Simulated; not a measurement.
CdTe: Sr on a Cd site

All numbers below come from DFT PBE, scalar-relativistic, plane waves, PAW. Settings: 420 eV cutoff, 2×2×2 k-mesh, shifted by half a step, Gaussian smearing of 0.01 eV, collinear spin in charge +1, -1 alone.

Host crystal, relaxed:

```
CELL_PARAMETERS angstrom
0.00000 3.30963 3.30963
3.30963 0.00000 3.30963
3.30963 3.30963 0.00000
ATOMIC_POSITIONS crystal
Cd 0.00000 0.00000 0.00000
Te 0.25000 0.25000 0.25000
```

Supercell of 32 atoms, rows in host cell vectors: 3 -1 -1; -1 3 -1; -1 -1 3. Atoms relax at the host's cell, keeping the symmetry that the supercell leaves at the site. The cell is small, so energies carry finite-size errors of tenths of an eV. The host's Kohn–Sham gap is 0.58 eV. Atoms are taken from and returned to the elements' standard states. Charged cells are corrected for image charges with the computed static dielectric tensor (mean 12.6) and aligned with the host's potential at far atoms (alignment terms reach 0.12 eV; the program doubts the alignment in some charges, where it is up to 0.12 eV). No band-filling term is added, and the Fermi level counts from the host's valence band top.

Spin-orbit coupling is left out, which matters for the bands and energies of heavy elements.

Defect: Sr on a Cd site set at (0.000, 0.000, 0.000) of the host cell. Before relaxation its nearest neighbours are 4 Te at 2.87 Å.

```json
{"charge": "+1", "E_f at the valence band top (eV)": "-1.22", "over the neutral state (eV)": "0.38", "moment (μB)": "1.00", "largest move (Å)": "0.31", "atoms near the site": "4 Te at 3.18 Å"}
{"charge": "0", "E_f at the valence band top (eV)": "-1.61", "over the neutral state (eV)": "0.00", "moment (μB)": "0.00", "largest move (Å)": "0.29", "atoms near the site": "4 Te at 3.15 Å"}
{"charge": "-1", "E_f at the valence band top (eV)": "0.35", "over the neutral state (eV)": "1.96", "moment (μB)": "0.37", "largest move (Å)": "0.29", "atoms near the site": "4 Te at 3.15 Å"}
```

Among the charges computed the stable one is 0 at the valence band top and stays so across the gap. In charge +1, -1 the extra carrier would gain by moving to a band edge of the host, so it isn't bound in the gap. In charge +1, -1 the cell has partly filled bands: a level of the defect may be part filled, the carrier may sit in the host's bands, or levels may cross between the k points, so transitions that involve it are doubtful. Fractional moments come from partly filled bands of the small cell.

Timing: 7 of the runs behind this took 2.9 s to 7.7 min of wall time each (median 12 s), on 1 to 4 threads of Intel Xeon 6975P-C (Granite Rapids) or Intel Xeon at 2.5 GHz (Skylake/Cascade Lake), where recorded. For example: PBE single point, 12 s on 4 threads; PBE relaxation (3 runs), 4.1 to 7.7 min each on 4 threads. Launch command of the longest: `dft run input.yaml --threads 4 --pin off --max-ram 10240MiB --backend cpu --events-out ev --progress --plain --runs-dir out`. Each time covers all that its run computed. Some machines were shared, and the program was a development build.
